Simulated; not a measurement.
The cell is COD entry 1011376, as deposited and not checked against the literature; nothing was relaxed.

K2Se: DFT, LDA, all-electron LAPW, scalar-relativistic.

Command: `dft run input.yaml --threads 1 --pin off --max-ram 4096MiB --backend cpu --events-out ev --progress --plain --runs-dir out` The run took 20 s on 1 thread of Arm Neoverse V2, with other jobs on the host, peak memory 0.26 GiB.

```yaml
crystal:
  lattice:
    - [0.0, 3.838, 3.838]
    - [3.838, 0.0, 3.838]
    - [3.838, 3.838, 0.0]
  atoms:
    - { symbol: K, position: [0.25, 0.25, 0.25] }
    - { symbol: K, position: [0.75, 0.75, 0.75] }
    - { symbol: Se, position: [0.0, 0.0, 0.0] }
kpoints:
  mp_grid: { grid: [6, 6, 6] }
  band_path:
    path:
      - [0.0, 0.0, 0.0]
      - [0.5, 0.0, 0.5]
      - [0.625, 0.25, 0.625]
      - [0.375, 0.375, 0.75]
      - [0.0, 0.0, 0.0]
      - [0.5, 0.5, 0.5]
      - [0.5, 0.25, 0.75]
      - [0.5, 0.0, 0.5]
    npoints: 14
scf:
  occupations: { method: fermi_dirac, width: 0.03 }
hamiltonian:
  xc: lda
  pseudopotentials: { kind: all_electron, lapw: { basis_error: 0.001 } }
output:
  forces: true
  stress: true
  eigenvalues: true
  fatbands: true
  populations: true
  dos: { projected: true, de: 0.2, e_range: [-14, 8] }
```

Output:

```
K: projections on atomic orbitals take those of the free atom 1s2 2s2 2p6 3s2 3p6 4s1, of charge +0.00 (hamiltonian.pseudopotentials.projection_atoms)
Se: projections on atomic orbitals take those of the free atom 1s2 2s2 2p6 3s2 3p6 3d10 4s2 4p4, of charge +0.00 (hamiltonian.pseudopotentials.projection_atoms)
LAPW: plane waves up to 5.750 Å⁻¹, error target 1.0e-3 eV per atom; small_component_spin mean_spin; K in spheres of 1.670 Å, 9 of its electrons in bands, Dirac shells []; Se in spheres of 1.654 Å, 24 of its electrons in bands, Dirac shells []
Engine: dft
Pseudopotentials: kind: all_electron
Pseudopotential: K, LAPW, valence charge 9, Koelling and Harmon's equation, gaussian nucleus
Pseudopotential: Se, LAPW, valence charge 24, Koelling and Harmon's equation, gaussian nucleus
Functional definition: SPW92
  exchange = slater_x
  correlation = pw_c
Crystal: 3 atoms, lattice volume = 113.069 Å³
Basis set: ecut = 125.98804563376243 eV, 339 PW (Γ), exchange–correlation at level 2
Bands: 26, of which v1, the nominal top of the filled ones, is band 21 counted from 1 (20 counted from 0)
Symmetry: 48 space group operations
Space group: Fm-3m (ITA 225), of the structure as read, at distance tolerance 4.8e-5 Å
k-points: 16 of 216
Non-local potential: K, projectors of the file, none
Non-local potential: Se, projectors of the file, none
Initial density: superposition of atomic densities (chi_scale 0.1, normalization cell, long waves kept (reshape's long-wave potential 0.00 eV rms))
Initial wavefunctions: plane waves of lowest kinetic energy (no species holds an atomic orbital)
Functional: x = slater, c = lda
iter 1 solved again at ethr=5.45e-3 eV; its pass at ethr=1.00e-1 eV (dr2=2.29e0 eV) is discarded
SCF iter   1: F=—  HF=-98730.727599 eV  |F-HF|=—  |Δ(HF+E_count)|=         —  Δρ=2.34e-2  dr2=2.29e0  ethr=5.45e-3  ⟨swp⟩=2.0  Hψ=2744  notcnv=0
preconditioner: auto → none  [insulator: Δε(μ)=3.264 eV  Ē_g=14.207 eV  σ=0.030 eV  W_gap=1.00  n_scr=14 (ndim 8)  ℏωp=15.6 eV  f_vac=0.060  D(μ)=0.00/eV (n_scr^D=0)  ε∞_Penn≈2.2]
iter 2 solved again at ethr=7.11e-5 eV; its pass at ethr=5.44e-3 eV (dr2=2.98e-2 eV) is discarded
SCF iter   2: F=—  HF=-98729.798100 eV  |F-HF|=—  |Δ(HF+E_count)|=   9.29e-1  Δρ=4.82e-3  dr2=2.99e-2  ethr=7.11e-5  ⟨swp⟩=2.1  Hψ=2380  notcnv=0
SCF iter   3: F=—  HF=-98729.686615 eV  |F-HF|=—  |Δ(HF+E_count)|=   1.11e-1  Δρ=3.36e-3  dr2=4.83e-2  ethr=7.11e-5  ⟨swp⟩=3.0  Hψ=1499  notcnv=0
SCF iter   4: F=—  HF=-98729.680361 eV  |F-HF|=—  |Δ(HF+E_count)|=         —  Δρ=6.44e-4  dr2=1.42e-3  ethr=7.11e-5  ⟨swp⟩=2.0  Hψ=1422  notcnv=0
the basis was enlarged: its passes take 62.6 KiB over the memory plan, 1 of 1 planned eigensolver slots
SCF iter   5: F=—  HF=-98729.679817 eV  |F-HF|=—  |Δ(HF+E_count)|=   5.45e-4  Δρ=1.20e-4  dr2=2.23e-5  ethr=3.37e-6  ⟨swp⟩=2.1  Hψ=1349  notcnv=0
SCF iter   6: F=—  HF=-98729.679822 eV  |F-HF|=—  |Δ(HF+E_count)|=   5.19e-6  Δρ=3.65e-5  dr2=5.80e-6  ethr=5.30e-8  ⟨swp⟩=3.0  Hψ=1391  notcnv=0
SCF iter   7: F=—  HF=-98729.679821 eV  |F-HF|=—  |Δ(HF+E_count)|=   9.73e-7  Δρ=1.37e-5  dr2=8.25e-7  ethr=1.38e-8  ⟨swp⟩=2.0  Hψ=1344  notcnv=0
SCF iter   8: F=-98729.679821 eV  HF=-98729.679821 eV  |F-HF|=3.93e-10  |Δ(HF+E_count)|=   2.22e-7  Δρ=4.32e-7  dr2=4.46e-10  ethr=1.97e-9  ⟨swp⟩=2.6  Hψ=1353  notcnv=0
SCF 1 converged in 8 iterations: F = -98729.679821 eV  dr2 = 4.46e-10
NSCF: frozen V_eff on 99 k-points
SCF converged after 8 iterations
Free energy (F): -98729.679821 eV
Harris-Foulkes:  -98729.679821 eV  (|F-HF|=3.93e-10)
Internal energy: -98729.679821 eV  (E = F + TS)
E sigma→0 (E₀):  -98729.679821 eV
Fermi energy:    3.889366 eV
--- Per-component energies (eV) ---
  E_band       = -1893.306813
  E_kinetic    = 100470.659342
  E_xc         = -4044.747186
  E_electrostatic = -195155.591976  (all electrons and nuclei)
  E_smearing   = -0.000000  (= −TS)
  E_closure    = 0.000000  (closes the sum)
  E_atoms      = -98719.823208  (free atoms, spherical and without spin; not in F)
  Σ components = -98729.679821   (vs F -98729.679821, Δ=0.00e0)
  Basis errors (estimates in eV, not in F): energy 3.6e-4 per atom: plane waves 3.4e-4 (1.9e-4 summed), levels above the bands 1.2e-82, relativity 9.5e-10, radial functions 2.7e-5, core shells 1.4e-7; eigenvalues (radial functions only) 2.0e-6; not estimated: angular momenta, meshes, grids; target (lapw.basis_error) 1.0e-3; muffin-tin radii K 1.670 Å, Se 1.654 Å
--- Forces (eV/Å), atoms counted from 1 ---
  atom   1  K      0.00000000    -0.00000000    -0.00000000
  atom   2  K     -0.00000000    -0.00000000    -0.00000000
  atom   3  Se     0.00000000     0.00000000    -0.00000000
  max |Σ_I F_I| component: 6.94e-18 eV/Å
--- Stress (GPa, compression-positive) ---
       -1.483461       0.000000       0.000000
        0.000000      -1.483461      -0.000000
        0.000000      -0.000000      -1.483461
  P = ⅓ Tr σ = -1.4835 GPa (-14.835 kbar)
--- Band table (eV; the first three rows and the last of 16) ---
  k-point 0: bands = ["-201.3640", "-141.3995", "-141.3995", "-141.3995", "-42.1537", "-42.1537", "-42.1537", "-42.1520", "-42.1520", "-26.1173", "-26.0587", "-9.8918", "-9.8918", "-9.8918", "-9.7028", "-9.7028", "-9.7028", "-7.2260", "2.7319", "2.7319", "2.7319", "4.7694", "8.0292", "8.0292", "10.0278", "10.0278"]
  k-point 1: bands = ["-201.3640", "-141.3995", "-141.3995", "-141.3995", "-42.1537", "-42.1537", "-42.1537", "-42.1520", "-42.1520", "-26.1132", "-26.0625", "-9.8873", "-9.8807", "-9.8807", "-9.7394", "-9.7169", "-9.7169", "-7.1796", "2.5002", "2.7586", "2.7586", "5.3533", "8.0433", "8.0433", "9.4068", "9.9649"]
  k-point 2: bands = ["-201.3640", "-141.3995", "-141.3995", "-141.3995", "-42.1537", "-42.1537", "-42.1537", "-42.1520", "-42.1520", "-26.1021", "-26.0729", "-9.8867", "-9.8492", "-9.8492", "-9.7997", "-9.7543", "-9.7543", "-7.0925", "2.2477", "2.8120", "2.8120", "6.3833", "8.1448", "8.1448", "8.2855", "9.7807"]
  k-point 15: bands = ["-201.3640", "-141.3995", "-141.3995", "-141.3995", "-42.1537", "-42.1537", "-42.1537", "-42.1520", "-42.1520", "-26.0919", "-26.0822", "-10.0544", "-9.9546", "-9.8752", "-9.7420", "-9.6675", "-9.6552", "-7.0089", "2.2559", "2.6559", "2.8571", "6.2365", "7.8958", "8.5916", "9.1940", "9.4012"]
--- Löwdin populations: 3 sites ---
  site symbol       q [e]
     0      K     18.3262
     1      K     18.3262
     2     Se     35.2074
  spilling = 0.001946 (of n_electrons = 72.000000)
```

populations.tsv:

```
# site	symbol	l	j	q
# orbitals = lowdin
# n_electrons = 72.000000
# spilling = 0.001946
# projection_atom_K: 1s2 2s2 2p6 3s2 3p6 4s1
# projection_atom_Se: 1s2 2s2 2p6 3s2 3p6 3d10 4s2 4p4
0	K	0_1S	-	1.999981
0	K	0_2S	-	1.999070
0	K	0_3S	-	1.973882
0	K	0_4S	-	0.364605
0	K	1_2P	-	5.999963
0	K	1_3P	-	5.988729
1	K	0_1S	-	1.999981
1	K	0_2S	-	1.999070
1	K	0_3S	-	1.973882
1	K	0_4S	-	0.364605
1	K	1_2P	-	5.999963
1	K	1_3P	-	5.988729
2	Se	0_1S	-	1.999995
2	Se	0_2S	-	1.999837
2	Se	0_3S	-	1.996882
2	Se	0_4S	-	1.871451
2	Se	1_2P	-	5.999995
2	Se	1_3P	-	5.999704
2	Se	1_4P	-	5.339675
2	Se	2_3D	-	9.999862
```
